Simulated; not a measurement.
# WN2: an axial (c/a) deformation path

This session takes WN2 and sets out to follow an axial (c/a) deformation at fixed volume.

Method: DFT PBEsol, scalar-relativistic, plane waves, PAW.

## (1) The starting structure

It takes space group P-6m2 (No. 187, hexagonal). Conventional cell: a = 2.916 Å, b = 2.916 Å, c = 3.901 Å, α = 90.00°, β = 90.00°, γ = 120.00°. Around W (site symmetry -6m2) lie 6 N at 2.09 Å. N (site symmetry 3m) is surrounded by 1 N at 1.42 Å.

As a file:

```cif
data_structure
_symmetry_space_group_name_H-M 'P 1'
_symmetry_Int_Tables_number 1
_cell_length_a 2.9164
_cell_length_b 2.9164
_cell_length_c 3.9011
_cell_angle_alpha 90.000
_cell_angle_beta 90.000
_cell_angle_gamma 120.000
_cell_volume 28.74
loop_
_atom_site_label
_atom_site_type_symbol
_atom_site_fract_x
_atom_site_fract_y
_atom_site_fract_z
_atom_site_occupancy
W1 W 0.66667 0.33333 0.50000 1
N1 N 0.00000 0.00000 0.81825 1
N2 N 0.00000 0.00000 0.18175 1
```

Source of the structure: the Materials Project (structure only).

## (2) Quick check of gap, pressure and forces

Contents of input.yaml:

```yaml
crystal:
  lattice:
    - [2.9164117219, 0.0, 0.0]
    - [-1.4582058609, 2.525686639, 0.0]
    - [0.0, 0.0, 3.90110873]
  atoms:
    - { symbol: W, position: [0.66666667, 0.33333333, 0.5] }
    - { symbol: "N", position: [0.0, 0.0, 0.81824904] }
    - { symbol: "N", position: [0.0, 0.0, 0.18175096] }
basis:
  ecutwfc: 420
kpoints:
  mp_grid: { grid: [6, 6, 6] }
hamiltonian:
  xc: pbesol
scf:
  occupations: { method: gaussian, width: 0.1 }
output:
  forces: true
  stress: true
  eigenvalues: true
```

Launch:

```bash
$ dft run input.yaml --threads 1 --pin off --max-ram 2560MiB --backend cpu --events-out ev --progress --plain --runs-dir out
```

Log, shortened:

```text
Warning: RAYON_NUM_THREADS=1 ignored (pool sized by the plan → 1); use --threads N
[...]
Pseudopotentials: kind: paw
Pseudopotential: W, paw, valence charge 14, recommended cutoff 420 eV (normal), W.paw
Pseudopotential: N, paw, valence charge 5, recommended cutoff 420 eV (normal), N.paw
Functional definition: PBEsol
[...]
Crystal: 3 atoms, lattice volume = 28.735 Å³
Basis set: ecut = 420 eV, 565 PW (Γ), exchange–correlation on 40×40×54 points (8 copies of the dense FFT grid, shifted against one another)
Bands: 16, of which v1, the nominal top of the filled ones, is band 12 counted from 1 (11 counted from 0)
Symmetry: 12 space group operations
Space group: P-6m2 (ITA 187), of the structure as read, at distance tolerance 3.1e-5 Å
k-points: 28 of 216 (time reversal used)
[...]
SCF iter   1: F=—  HF=-11014.952494 eV  |F-HF|=—  |Δ(HF+E_count)|=         —  Δρ=1.98e-2  dr2=1.01e-1  ethr=1.77e-3  ⟨swp⟩=5.6  Hψ=2359  notcnv=0
[...]
SCF iter   6: F=-11014.933997 eV  HF=-11014.933997 eV  |F-HF|=3.89e-10  |Δ(HF+E_count)|=   5.40e-9  Δρ=7.94e-6  dr2=5.07e-9  ethr=4.17e-10  ⟨swp⟩=6.4  Hψ=2086  notcnv=0
[...]
SCF converged after 6 iterations
Free energy (F): -11014.933997 eV
[...]
E sigma→0 (E₀):  -11014.933997 eV
Fermi energy:    18.176431 eV
[...]
--- Forces (eV/Å), atoms counted from 1 ---
  atom   1  W     -0.00000000     0.00000000     0.00000000
  atom   2  N     -0.00000000     0.00000000    -0.01283565
  atom   3  N     -0.00000000     0.00000000     0.01283565
[...]
--- Stress (GPa, compression-positive) ---
       -6.112177       0.000000       0.000000
        0.000000      -6.112177       0.000000
        0.000000       0.000000      -5.851583
  P = ⅓ Tr σ = -6.0253 GPa (-60.253 kbar)
--- Band table (eV; the first three rows and the last of 28) ---
  k-point 0: bands = ["-57.1317", "-21.3724", "-21.1534", "-21.1534", "-3.1433", "5.6451", "6.2811", "11.4482", "11.4482", "15.4401", "15.4401", "16.3664", "18.8860", "18.8860", "21.0100", "21.8261"]
[...]
```

Wall time 1.8 s (1 thread of Intel Xeon at 2.70GHz, shared host); peak memory 0.31 GiB.

The cell is taken as given, not relaxed at this level.

## (3) Zero of the scan

Contents of input.yaml:

```yaml
crystal:
  lattice:
    - [2.9164117219, 0.0, 0.0]
    - [-1.4582058609, 2.525686639, 0.0]
    - [0.0, 0.0, 3.90110873]
  atoms:
    - { symbol: W, position: [0.6666666667, 0.3333333333, 0.5] }
    - { symbol: "N", position: [1.0, 0.0, 0.81824904] }
    - { symbol: "N", position: [1.0, 0.0, 0.18175096] }
basis:
  ecutwfc: 420
kpoints:
  mp_grid: { grid: [6, 6, 4] }
hamiltonian:
  xc: pbesol
scf:
  occupations: { method: gaussian, width: 0.05 }
output:
  forces: true
  stress: true
  eigenvalues: true
```

Launch:

```bash
$ dft run input.yaml --threads 1 --pin off --max-ram 2560MiB --backend cpu --events-out ev --progress --plain --runs-dir out
```

Log, shortened:

```text
Warning: RAYON_NUM_THREADS=1 ignored (pool sized by the plan → 1); use --threads N
[...]
[... 4 set-up lines as earlier in the session ...]
[...]
Crystal: 3 atoms, lattice volume = 28.735 Å³
Basis set: ecut = 420 eV, 565 PW (Γ), exchange–correlation on 40×40×54 points (8 copies of the dense FFT grid, shifted against one another)
Bands: 16, of which v1, the nominal top of the filled ones, is band 12 counted from 1 (11 counted from 0)
[... 2 set-up lines as earlier in the session ...]
k-points: 21 of 144 (time reversal used)
[...]
SCF iter   1: F=—  HF=-11014.951849 eV  |F-HF|=—  |Δ(HF+E_count)|=         —  Δρ=1.98e-2  dr2=1.01e-1  ethr=1.77e-3  ⟨swp⟩=6.0  Hψ=1791  notcnv=0
[...]
SCF iter   6: F=-11014.933373 eV  HF=-11014.933373 eV  |F-HF|=1.20e-10  |Δ(HF+E_count)|=   4.99e-9  Δρ=8.11e-6  dr2=5.73e-9  ethr=4.17e-10  ⟨swp⟩=6.0  Hψ=1521  notcnv=0
[...]
SCF converged after 6 iterations
Free energy (F): -11014.933373 eV
[...]
E sigma→0 (E₀):  -11014.933373 eV
Fermi energy:    18.176549 eV
[...]
--- Forces (eV/Å), atoms counted from 1 ---
  atom   1  W     -0.00000000     0.00000000     0.00000000
  atom   2  N      0.00000000     0.00000000    -0.03456487
  atom   3  N      0.00000000     0.00000000     0.03456487
[...]
--- Stress (GPa, compression-positive) ---
       -6.114849       0.000000       0.000000
        0.000000      -6.114849       0.000000
        0.000000       0.000000      -5.766609
  P = ⅓ Tr σ = -5.9988 GPa (-59.988 kbar)
--- Band table (eV; the first three rows and the last of 21) ---
  k-point 0: bands = ["-57.1318", "-21.3727", "-21.1533", "-21.1533", "-3.1435", "5.6454", "6.2814", "11.4484", "11.4484", "15.4402", "15.4402", "16.3661", "18.8861", "18.8861", "21.0103", "21.8261"]
[...]
```

It took 1.8 s on 1 thread of Intel Xeon at 2.70GHz, shared host; peak memory 0.3 GiB.

Reference values: F = -11014.9334 eV; pressure -6.00 GPa; largest force 0.035 eV/Å; gap on the mesh 1.24 eV.

## (4) The scan: an axial (c/a) deformation path

At fixed volume and fractional coordinates, lengths along (0.000, 0.000, 1.000) are scaled against those across it; ρ is that ratio over its starting value.

## (5) At ρ = 0.850

Changes to input.yaml since step 3:

```diff
@@ -2,5 +2,5 @@
   lattice:
-    - [2.9164117219, 0.0, 0.0]
-    - [-1.4582058609, 2.525686639, 0.0]
-    - [0.0, 0.0, 3.90110873]
+    - [3.0787601731, 0.0, 0.0]
+    - [-1.5393800865, 2.6662845221, 0.0]
+    - [0.0, 0.0, 3.5005316238]
   atoms:
```

Launch:

```bash
$ dft run input.yaml --threads 1 --pin off --max-ram 2560MiB --backend cpu --events-out ev --progress --plain --runs-dir out
```

Log, shortened:

```text
Warning: RAYON_NUM_THREADS=1 ignored (pool sized by the plan → 1); use --threads N
[...]
[... 4 set-up lines as earlier in the session ...]
[...]
Crystal: 3 atoms, lattice volume = 28.735 Å³
Basis set: ecut = 420 eV, 563 PW (Γ), exchange–correlation on 48×48×48 points (8 copies of the dense FFT grid, shifted against one another)
Bands: 16, of which v1, the nominal top of the filled ones, is band 12 counted from 1 (11 counted from 0)
[... 2 set-up lines as earlier in the session ...]
k-points: 21 of 144 (time reversal used)
[...]
SCF iter   1: F=—  HF=-11013.798814 eV  |F-HF|=—  |Δ(HF+E_count)|=         —  Δρ=1.79e-2  dr2=7.96e-2  ethr=1.77e-3  ⟨swp⟩=6.1  Hψ=1760  notcnv=0
[...]
SCF iter   6: F=-11013.785442 eV  HF=-11013.785442 eV  |F-HF|=1.51e-9  |Δ(HF+E_count)|=   5.85e-8  Δρ=1.15e-5  dr2=1.11e-8  ethr=4.17e-10  ⟨swp⟩=6.0  Hψ=1522  notcnv=0
[...]
SCF converged after 6 iterations
Free energy (F): -11013.785442 eV
[...]
E sigma→0 (E₀):  -11013.785056 eV
Entropy (-TS):   -0.000772 eV (-0.257 meV/atom)
Fermi energy:    18.006636 eV
[...]
--- Forces (eV/Å), atoms counted from 1 ---
  atom   1  W      0.00000000     0.00000000     0.00000000
  atom   2  N      0.00000000     0.00000000    -4.69054593
  atom   3  N      0.00000000     0.00000000     4.69054593
[...]
--- Stress (GPa, compression-positive) ---
      -24.875042      -0.000000       0.000000
        0.000000     -24.875042       0.000000
        0.000000       0.000000      91.893451
  P = ⅓ Tr σ = 14.0478 GPa (140.478 kbar)
--- Band table (eV; the first three rows and the last of 21) ---
  k-point 0: bands = ["-56.7968", "-20.9965", "-20.9965", "-20.9326", "-4.6038", "5.9539", "7.2830", "10.1375", "10.1375", "15.7759", "15.7759", "15.9980", "19.2393", "19.2393", "20.3165", "22.2844"]
[...]
```

Wall time 1.3 s (1 thread of Intel Xeon at 2.70GHz, shared host); peak memory 0.31 GiB.

## (6) At ρ = 1.200

Changes to input.yaml since step 5:

```diff
@@ -2,5 +2,5 @@
   lattice:
-    - [3.0787601731, 0.0, 0.0]
-    - [-1.5393800865, 2.6662845221, 0.0]
-    - [0.0, 0.0, 3.5005316238]
+    - [2.7444485053, 0.0, 0.0]
+    - [-1.3722242526, 2.376762125, 0.0]
+    - [0.0, 0.0, 4.405300641]
   atoms:
```

Launch:

```bash
$ dft run input.yaml --threads 1 --pin off --max-ram 2560MiB --backend cpu --events-out ev --progress --plain --runs-dir out
```

Log, shortened:

```text
[...]
SCF converged after 6 iterations
Free energy (F): -11013.604642 eV
[...]
E sigma→0 (E₀):  -11013.604642 eV
Fermi energy:    16.891894 eV
[...]
--- Forces (eV/Å), atoms counted from 1 ---
  atom   1  W      0.00000000     0.00000000     0.00000000
  atom   2  N      0.00000000     0.00000000     0.41303227
  atom   3  N      0.00000000     0.00000000    -0.41303227
[...]
--- Stress (GPa, compression-positive) ---
       28.691566       0.000000       0.000000
        0.000000      28.691566       0.000000
        0.000000       0.000000     -90.551595
  P = ⅓ Tr σ = -11.0562 GPa (-110.562 kbar)
--- Band table (eV; the first three rows and the last of 21) ---
  k-point 0: bands = ["-57.5780", "-21.8998", "-21.3083", "-21.3083", "-1.9466", "4.2036", "6.6460", "12.7983", "12.7983", "15.1030", "15.8114", "15.8114", "18.4722", "18.4722", "21.4968", "21.4968"]
[...]
```

It took 1.9 s on 1 thread of Intel Xeon at 2.70GHz, shared host; peak memory 0.3 GiB.

## (7) At ρ = 0.920

Changes to input.yaml since step 6:

```diff
@@ -2,5 +2,5 @@
   lattice:
-    - [2.7444485053, 0.0, 0.0]
-    - [-1.3722242526, 2.376762125, 0.0]
-    - [0.0, 0.0, 4.405300641]
+    - [2.9986070611, 0.0, 0.0]
+    - [-1.4993035305, 2.5968698909, 0.0]
+    - [0.0, 0.0, 3.6901719769]
   atoms:
```

Launch:

```bash
$ dft run input.yaml --threads 1 --pin off --max-ram 2560MiB --backend cpu --events-out ev --progress --plain --runs-dir out
```

Log, shortened:

```text
Warning: RAYON_NUM_THREADS=1 ignored (pool sized by the plan → 1); use --threads N
[...]
[... 4 set-up lines as earlier in the session ...]
[...]
Crystal: 3 atoms, lattice volume = 28.735 Å³
Basis set: ecut = 420 eV, 541 PW (Γ), exchange–correlation on 48×48×50 points (8 copies of the dense FFT grid, shifted against one another)
Bands: 16, of which v1, the nominal top of the filled ones, is band 12 counted from 1 (11 counted from 0)
[... 2 set-up lines as earlier in the session ...]
k-points: 21 of 144 (time reversal used)
[...]
SCF iter   1: F=—  HF=-11014.643433 eV  |F-HF|=—  |Δ(HF+E_count)|=         —  Δρ=1.80e-2  dr2=7.17e-2  ethr=1.77e-3  ⟨swp⟩=6.0  Hψ=1788  notcnv=0
[...]
SCF iter   6: F=-11014.630961 eV  HF=-11014.630961 eV  |F-HF|=7.28e-10  |Δ(HF+E_count)|=   5.69e-8  Δρ=5.13e-6  dr2=2.95e-9  ethr=4.17e-10  ⟨swp⟩=6.0  Hψ=1541  notcnv=0
[...]
SCF converged after 6 iterations
Free energy (F): -11014.630961 eV
[...]
E sigma→0 (E₀):  -11014.630961 eV
Fermi energy:    17.912749 eV
[...]
--- Forces (eV/Å), atoms counted from 1 ---
  atom   1  W      0.00000000     0.00000000     0.00000000
  atom   2  N     -0.00000000     0.00000000    -1.84004450
  atom   3  N     -0.00000000     0.00000000     1.84004450
[...]
--- Stress (GPa, compression-positive) ---
      -17.761146      -0.000000       0.000000
       -0.000000     -17.761146      -0.000000
        0.000000      -0.000000      43.108173
  P = ⅓ Tr σ = 2.5286 GPa (25.286 kbar)
--- Band table (eV; the first three rows and the last of 21) ---
  k-point 0: bands = ["-56.9550", "-21.1461", "-21.0752", "-21.0752", "-3.8442", "6.1176", "6.4409", "10.7895", "10.7895", "15.5365", "15.5365", "16.3357", "19.0793", "19.0793", "20.6054", "22.0393"]
[...]
```

Wall time 2.2 s (1 thread of Intel Xeon at 2.70GHz, shared host); peak memory 0.31 GiB.

## (8) Point ρ = 1.100

Changes to input.yaml since step 7:

```diff
@@ -2,5 +2,5 @@
   lattice:
-    - [2.9986070611, 0.0, 0.0]
-    - [-1.4993035305, 2.5968698909, 0.0]
-    - [0.0, 0.0, 3.6901719769]
+    - [2.8252135038, 0.0, 0.0]
+    - [-1.4126067519, 2.4467066654, 0.0]
+    - [0.0, 0.0, 4.1570301886]
   atoms:
```

Launch:

```bash
$ dft run input.yaml --threads 1 --pin off --max-ram 2560MiB --backend cpu --events-out ev --progress --plain --runs-dir out
```

Log, shortened:

```text
Warning: RAYON_NUM_THREADS=1 ignored (pool sized by the plan → 1); use --threads N
[...]
[... 4 set-up lines as earlier in the session ...]
[...]
Crystal: 3 atoms, lattice volume = 28.735 Å³
Basis set: ecut = 420 eV, 577 PW (Γ), exchange–correlation on 40×40×60 points (8 copies of the dense FFT grid, shifted against one another)
Bands: 16, of which v1, the nominal top of the filled ones, is band 12 counted from 1 (11 counted from 0)
[... 2 set-up lines as earlier in the session ...]
k-points: 21 of 144 (time reversal used)
[...]
SCF iter   1: F=—  HF=-11014.603118 eV  |F-HF|=—  |Δ(HF+E_count)|=         —  Δρ=2.55e-2  dr2=2.36e-1  ethr=1.77e-3  ⟨swp⟩=6.0  Hψ=1824  notcnv=0
[...]
SCF iter   6: F=-11014.561403 eV  HF=-11014.561403 eV  |F-HF|=8.55e-9  |Δ(HF+E_count)|=   1.67e-9  Δρ=9.65e-6  dr2=1.57e-8  ethr=4.17e-10  ⟨swp⟩=6.0  Hψ=1611  notcnv=0
[...]
SCF converged after 6 iterations
Free energy (F): -11014.561403 eV
[...]
E sigma→0 (E₀):  -11014.561403 eV
Fermi energy:    17.545211 eV
[...]
--- Forces (eV/Å), atoms counted from 1 ---
  atom   1  W      0.00000000    -0.00000000    -0.00000000
  atom   2  N     -0.00000000    -0.00000000     0.71759794
  atom   3  N     -0.00000000    -0.00000000    -0.71759794
[...]
--- Stress (GPa, compression-positive) ---
       10.561998       0.000000      -0.000000
        0.000000      10.561998      -0.000000
       -0.000000      -0.000000     -54.410826
  P = ⅓ Tr σ = -11.0956 GPa (-110.956 kbar)
--- Band table (eV; the first three rows and the last of 21) ---
  k-point 0: bands = ["-57.3619", "-21.6491", "-21.2459", "-21.2459", "-2.4581", "4.8502", "6.4723", "12.1757", "12.1757", "15.5376", "15.5376", "15.8981", "18.6560", "18.6560", "21.6319", "21.6319"]
[...]
```

It took 2 s on 1 thread of Intel Xeon at 2.70GHz, shared host; peak memory 0.3 GiB.

## (9) Point ρ = 0.960

Changes to input.yaml since step 8:

```diff
@@ -2,5 +2,5 @@
   lattice:
-    - [2.8252135038, 0.0, 0.0]
-    - [-1.4126067519, 2.4467066654, 0.0]
-    - [0.0, 0.0, 4.1570301886]
+    - [2.9563675324, 0.0, 0.0]
+    - [-1.4781837662, 2.560289386, 0.0]
+    - [0.0, 0.0, 3.7963730084]
   atoms:
```

Launch:

```bash
$ dft run input.yaml --threads 1 --pin off --max-ram 2560MiB --backend cpu --events-out ev --progress --plain --runs-dir out
```

Log, shortened:

```text
[...]
SCF converged after 6 iterations
Free energy (F): -11014.860783 eV
[...]
E sigma→0 (E₀):  -11014.860783 eV
Fermi energy:    18.054146 eV
[...]
--- Forces (eV/Å), atoms counted from 1 ---
  atom   1  W      0.00000000    -0.00000000     0.00000000
  atom   2  N     -0.00000000    -0.00000000    -0.76855261
  atom   3  N     -0.00000000    -0.00000000     0.76855261
[...]
--- Stress (GPa, compression-positive) ---
      -12.160694       0.000000       0.000000
        0.000000     -12.160694       0.000000
        0.000000       0.000000      17.378867
  P = ⅓ Tr σ = -2.3142 GPa (-23.142 kbar)
--- Band table (eV; the first three rows and the last of 21) ---
  k-point 0: bands = ["-57.0415", "-21.2590", "-21.1137", "-21.1137", "-3.4752", "6.0223", "6.2010", "11.1280", "11.1280", "15.4664", "15.4664", "16.4020", "18.9831", "18.9831", "20.7925", "21.9252"]
[...]
```

Wall time 2.1 s (1 thread of Intel Xeon at 2.70GHz, shared host); peak memory 0.3 GiB.

## (10) Point ρ = 1.050

Changes to input.yaml since step 9:

```diff
@@ -2,5 +2,5 @@
   lattice:
-    - [2.9563675324, 0.0, 0.0]
-    - [-1.4781837662, 2.560289386, 0.0]
-    - [0.0, 0.0, 3.7963730084]
+    - [2.8693645961, 0.0, 0.0]
+    - [-1.434682298, 2.484942633, 0.0]
+    - [0.0, 0.0, 4.0300854475]
   atoms:
```

Launch:

```bash
$ dft run input.yaml --threads 1 --pin off --max-ram 2560MiB --backend cpu --events-out ev --progress --plain --runs-dir out
```

Log, shortened:

```text
[...]
SCF converged after 6 iterations
Free energy (F): -11014.836158 eV
[...]
E sigma→0 (E₀):  -11014.836158 eV
Fermi energy:    17.932797 eV
[...]
--- Forces (eV/Å), atoms counted from 1 ---
  atom   1  W      0.00000000    -0.00000000     0.00000000
  atom   2  N      0.00000000     0.00000000     0.50378884
  atom   3  N      0.00000000     0.00000000    -0.50378884
[...]
--- Stress (GPa, compression-positive) ---
        1.969719       0.000000       0.000000
        0.000000       1.969719       0.000000
        0.000000       0.000000     -31.596421
  P = ⅓ Tr σ = -9.2190 GPa (-92.190 kbar)
--- Band table (eV; the first three rows and the last of 21) ---
  k-point 0: bands = ["-57.2471", "-21.5132", "-21.2017", "-21.2017", "-2.7763", "5.2249", "6.3791", "11.8253", "11.8253", "15.4629", "15.4629", "16.1906", "18.7677", "18.7677", "21.3271", "21.7208"]
[...]
```

It took 1.8 s on 1 thread of Intel Xeon at 2.70GHz, shared host; peak memory 0.3 GiB.

## (11) ρ = 0.800

Changes to input.yaml since step 10:

```diff
@@ -2,5 +2,5 @@
   lattice:
-    - [2.8693645961, 0.0, 0.0]
-    - [-1.434682298, 2.484942633, 0.0]
-    - [0.0, 0.0, 4.0300854475]
+    - [3.141609292, 0.0, 0.0]
+    - [-1.570804646, 2.7207134557, 0.0]
+    - [0.0, 0.0, 3.361873591]
   atoms:
```

Launch:

```bash
$ dft run input.yaml --threads 1 --pin off --max-ram 2560MiB --backend cpu --events-out ev --progress --plain --runs-dir out
```

Log, shortened:

```text
[...]
SCF converged after 6 iterations
Free energy (F): -11012.859290 eV
[...]
E sigma→0 (E₀):  -11012.858470 eV
Entropy (-TS):   -0.001640 eV (-0.547 meV/atom)
Fermi energy:    18.299407 eV
[...]
--- Forces (eV/Å), atoms counted from 1 ---
  atom   1  W     -0.00000000    -0.00000000     0.00000000
  atom   2  N      0.00000000    -0.00000000    -7.55264595
  atom   3  N     -0.00000000    -0.00000000     7.55264595
[...]
--- Stress (GPa, compression-positive) ---
      -18.813541       0.000000      -0.000000
        0.000000     -18.813541       0.000000
       -0.000000       0.000000     109.146025
  P = ⅓ Tr σ = 23.8396 GPa (238.396 kbar)
--- Band table (eV; the first three rows and the last of 21) ---
  k-point 0: bands = ["-56.7226", "-20.9506", "-20.9506", "-20.8466", "-5.2279", "5.8315", "8.0031", "9.6292", "9.6292", "15.5754", "16.0432", "16.0432", "19.3456", "19.3456", "20.0998", "22.4978"]
[...]
```

It took 1.5 s on 1 thread of Intel Xeon at 2.70GHz, shared host; peak memory 0.3 GiB.

## (12) Point ρ = 1.300

Changes to input.yaml since step 11:

```diff
@@ -2,5 +2,5 @@
   lattice:
-    - [3.141609292, 0.0, 0.0]
-    - [-1.570804646, 2.7207134557, 0.0]
-    - [0.0, 0.0, 3.361873591]
+    - [2.6721923582, 0.0, 0.0]
+    - [-1.3360961791, 2.314186466, 0.0]
+    - [0.0, 0.0, 4.6467605092]
   atoms:
```

Launch:

```bash
$ dft run input.yaml --threads 1 --pin off --max-ram 2560MiB --backend cpu --events-out ev --progress --plain --runs-dir out
```

Log, shortened:

```text
Warning: RAYON_NUM_THREADS=1 ignored (pool sized by the plan → 1); use --threads N
[...]
[... 4 set-up lines as earlier in the session ...]
[...]
Crystal: 3 atoms, lattice volume = 28.735 Å³
Basis set: ecut = 420 eV, 549 PW (Γ), exchange–correlation on 36×36×64 points (8 copies of the dense FFT grid, shifted against one another)
Bands: 16, of which v1, the nominal top of the filled ones, is band 12 counted from 1 (11 counted from 0)
[... 2 set-up lines as earlier in the session ...]
k-points: 21 of 144 (time reversal used)
[...]
SCF iter   1: F=—  HF=-11012.285756 eV  |F-HF|=—  |Δ(HF+E_count)|=         —  Δρ=3.02e-2  dr2=3.87e-1  ethr=1.77e-3  ⟨swp⟩=6.0  Hψ=1852  notcnv=0
[...]
SCF iter   6: F=-11012.230087 eV  HF=-11012.230087 eV  |F-HF|=2.70e-9  |Δ(HF+E_count)|=   5.50e-8  Δρ=1.28e-5  dr2=1.43e-8  ethr=4.17e-10  ⟨swp⟩=6.3  Hψ=1630  notcnv=0
[...]
SCF converged after 6 iterations
Free energy (F): -11012.230087 eV
[...]
E sigma→0 (E₀):  -11012.229645 eV
Entropy (-TS):   -0.000883 eV (-0.294 meV/atom)
Fermi energy:    16.727598 eV
[...]
--- Forces (eV/Å), atoms counted from 1 ---
  atom   1  W     -0.00000000    -0.00000000     0.00000000
  atom   2  N     -0.00000000    -0.00000000    -0.27977082
  atom   3  N     -0.00000000    -0.00000000     0.27977082
[...]
--- Stress (GPa, compression-positive) ---
       47.321207       0.000000       0.000000
        0.000000      47.321207       0.000000
        0.000000       0.000000    -116.179188
  P = ⅓ Tr σ = -7.1789 GPa (-71.789 kbar)
--- Band table (eV; the first three rows and the last of 21) ---
  k-point 0: bands = ["-57.7316", "-22.0915", "-21.2885", "-21.2885", "-1.5875", "3.6419", "6.7948", "13.3236", "13.3236", "14.2210", "16.1996", "16.1996", "18.3648", "18.3648", "20.1494", "21.4235"]
[...]
```

Wall time 1.8 s (1 thread of Intel Xeon at 2.70GHz, shared host); peak memory 0.3 GiB.

## (13) All points together

Collected from the runs (energy zero: the undisturbed cell):

```tsv
ρ	ΔE (meV/atom)	pressure (GPa)	gap on the mesh (eV)	space group
0.800	691.4	23.8	0.00	P-6m2
0.850	382.6	14.0	0.07	P-6m2
0.920	100.8	2.5	0.53	P-6m2
0.960	24.2	-2.3	0.89	P-6m2
1.000	0.0	-6.0	1.24	P-6m2
1.050	32.4	-9.2	0.93	P-6m2
1.100	124.0	-11.1	0.36	P-6m2
1.200	442.9	-11.1	0.47	P-6m2
1.300	901.1	-7.2	0.00	P-6m2
```

Where the gap reads zero, the mesh chosen for the insulator is on the coarse side.

## (14) Summary of results

```
     quantity                        value
highest point  901.1 meV/atom at ρ = 1.300
```

In words: The settings of these runs were drawn from a wide range and may not be converged. The undisturbed cell stays the lowest of the sampled points. No sampled point inside the path is a dip, apart from those named. The gap on the mesh, 1.24 eV at the start, reads zero at ρ = 0.800. Spin-orbit coupling is left out, which matters for the bands of W.
